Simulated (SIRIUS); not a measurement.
CsI, 2 atoms in the cell. The typed cell holds 2 atoms: a = 4.567 Å, b = 4.567 Å, c = 4.567 Å, α = 90.00°, β = 90.00°, γ = 90.00°.  The cell isn't the ideal one: atoms moved at random.

| Quantity | Value |
| --- | --- |
| Program | SIRIUS 7.12.0 |
| Task | single point |
| Functional | PBE |
| Potentials or basis | all-electron FP-LAPW |
| Cutoff | 170 eV |
| Basis | apw+lo standard |
| k mesh | 6 × 6 × 6 |
| Occupations | fermi-dirac, width 0.05 eV |
| Spin | no spin polarisation |
| Muffin tin radii | Cs 2.54, I 2.54 bohr |
| Basis cutoff (gk_cutoff) | 3.54 1/bohr |
| Cutoff of density and potential (pw_cutoff) | 20 1/bohr |
| lmax of the basis | 10 |
| lmax of density and potential | 8 |
| Valence relativity | iora |
| Core states | Cs 1s2s2p3s3p3d4s, I 1s2s2p3s3p3d4s |
| Local orbitals (radial functions) | Cs 14, I 13 |
| Reference energy of the basis | 0.09 Ha |
| Smallest sphere radius times basis cutoff | 8.99 |
| Start of the SCF | LDA density |

Potentials or basis: all-electron FP-LAPW, apw+lo standard.

Launch:

```sh
$ OMP_NUM_THREADS=1 sirius.scf --input=sirius_start.json --output=start.json
$ OMP_NUM_THREADS=1 sirius.scf --input=sirius.json --output=output.json --task=1
```

Hardware: 1 thread of Arm Neoverse V1, on a shared host.

Task: How long does it take, and how much memory?

Result: It took 6.6 min on 1 thread of Arm Neoverse V1, on a shared host, peak memory 1.1 GiB. Counts: scf iterations 8, k points 112, plane waves 461, basis 560, bands 31.
